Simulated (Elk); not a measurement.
**LiTiTe₂ (P-3m1): Kerr rotation and ellipticity**

```
Li Ti Te
1.0
     4.00215    0.00000    0.00000
    -2.00107    3.46596    0.00000
     0.00000    0.00000    6.87855
Li Ti Te
1 1 2
Direct
  0.00000 0.00000 0.50000
  0.00000 0.00000 0.00000
  0.33333 0.66667 0.23864
  0.66667 0.33333 0.76136
```

The source of the geometry is a structure from the Materials Project; atoms and cell stay fixed.

Functional, mesh and filling: LDA, 9×9×5 k mesh, Fermi–Dirac smearing of 0.05 eV. Elk is version 11.2.3 with local patches, all-electron APW+lo. Site moments are integrated in spheres about the atoms. Seed fields start moments on Ti2↑.

Spin–orbit coupling is on, with moments along z. The ground state is converged again, to looser thresholds, on a 13×13×7 mesh, where the moments are read and the optical conductivity of independent particles is summed with a Lorentzian width of 0.5 eV and a Drude term of the same width. θ + iε = −σxy/(σxx √(1 + 4πiσxx/ω)) for light along z, polarised along x, and the spin magnetisation along +z, which has the majority spins' angular momentum along −z.

| ħω (eV) | rotation θ (°) | ellipticity ε (°) | Re σxx (10¹⁵ s⁻¹) | ω Im σxy (10³⁰ s⁻²) |
| --- | --- | --- | --- | --- |
| 0.30 | +0.008 | +0.024 | 3.13 | -0.004 |
| 0.50 | -0.013 | +0.050 | 2.81 | -0.003 |
| 0.70 | -0.050 | +0.050 | 2.54 | +0.006 |
| 0.90 | -0.074 | +0.024 | 2.31 | +0.014 |
| 1.10 | -0.073 | -0.007 | 2.15 | +0.016 |
| 1.30 | -0.054 | -0.028 | 2.07 | +0.015 |
| 1.50 | -0.028 | -0.030 | 2.07 | +0.011 |
| 1.70 | -0.005 | -0.014 | 2.13 | +0.005 |
| 1.90 | 0.000 | +0.020 | 2.25 | -0.007 |
| 2.10 | -0.025 | +0.051 | 2.43 | -0.020 |
| 2.29 | -0.064 | +0.055 | 2.65 | -0.021 |
| 2.49 | -0.096 | +0.038 | 2.89 | -0.007 |
| 2.69 | -0.115 | +0.009 | 3.12 | +0.019 |
| 2.89 | -0.120 | -0.022 | 3.31 | +0.052 |
| 3.09 | -0.113 | -0.053 | 3.48 | +0.086 |
| 3.29 | -0.090 | -0.076 | 3.61 | +0.107 |
| 3.49 | -0.061 | -0.080 | 3.73 | +0.106 |
| 3.69 | -0.047 | -0.066 | 3.83 | +0.090 |
| 3.89 | -0.055 | -0.057 | 3.92 | +0.092 |
| 4.09 | -0.062 | -0.069 | 3.97 | +0.114 |
| 4.29 | -0.049 | -0.085 | 3.99 | +0.121 |
| 4.49 | -0.030 | -0.077 | 3.94 | +0.097 |
| 4.69 | -0.040 | -0.060 | 3.87 | +0.089 |
| 4.89 | -0.067 | -0.074 | 3.80 | +0.125 |
| 5.09 | -0.070 | -0.116 | 3.78 | +0.166 |
| 5.29 | -0.040 | -0.153 | 3.82 | +0.183 |
| 5.49 | +0.008 | -0.165 | 3.93 | +0.167 |
| 5.69 | +0.050 | -0.152 | 4.14 | +0.128 |
| 5.89 | +0.078 | -0.126 | 4.42 | +0.075 |
| 6.09 | +0.093 | -0.096 | 4.72 | +0.009 |
| 6.29 | +0.093 | -0.066 | 5.00 | -0.054 |
| 6.49 | +0.083 | -0.048 | 5.21 | -0.088 |
| 6.68 | +0.074 | -0.043 | 5.33 | -0.105 |
| 6.88 | +0.074 | -0.042 | 5.35 | -0.134 |

Task: What spin and orbital moments go with this spectrum?

Result: Site moments (μB): Li1 0.00, Ti2 0.51, Te3 -0.02, Te4 -0.02. Cell moment 0.61 μB. Orbital moments in the spheres (μB, signed like the spin moments): Li1 0.000, Ti2 -0.005, Te3 -0.003, Te4 -0.003.

Elk makes no search for lower states. An unnamed-code run of the same cell ends with similar spin moments, but no second code checked the orbital moments or the optical spectrum, which moves with the basis, the empty states and the mesh. Elk adds the coupling by second variation, which makes splittings of heavy p states low. None of this fixes the real material's magnetic order: only patterns that fit the cell were computed, without spin fluctuations and on one mesh and smearing, with a functional that can overstate moments.

Run time: the Elk run behind this (4 atoms in its input, 3 SCF iterations) needed 13 min on 2 threads of Arm Neoverse V1. Command: `OMP_NUM_THREADS=2 elk`. The host was shared, so the time is rough.
